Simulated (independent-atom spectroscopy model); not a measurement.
## Microprobe k-ratios of NaReO₄

Material: NaReO₄, density 5.529 g/cm³ (from a DFT-relaxed cell). Simulated microprobe data: single-scattering Monte Carlo (8000 tracks, Dirac elastic cross sections, Joy-Luo stopping), k-ratios against notional pure-element standards, absorption on the way out, no fluorescence or Coster-Kronig feeding. H to Be give no line. Absorption of lines under 1 keV comes from tables that are poor there, so their k-ratios are uncertain by tens of per cent; lines near an edge of the matrix are ill-defined too.

Beam 10 keV at normal incidence, take-off angle 52.5°.

```csv
line,mass share (%),k-ratio,k / mass fraction,escaping fraction,mean depth (nm)
Na Kα,8.4,0.0759,0.90,0.69,170
Re Mα,68.2,0.559,0.82,0.88,160
O Kα,23.4,0.186,0.79,0.50,180
```

Run: 0.38 s of CPU time on 1 thread of Intel(R) Xeon(R) Processor @ 2.60GHz (shared host), peak memory 0.87 GiB. The time includes the standards where they had not yet been cached.
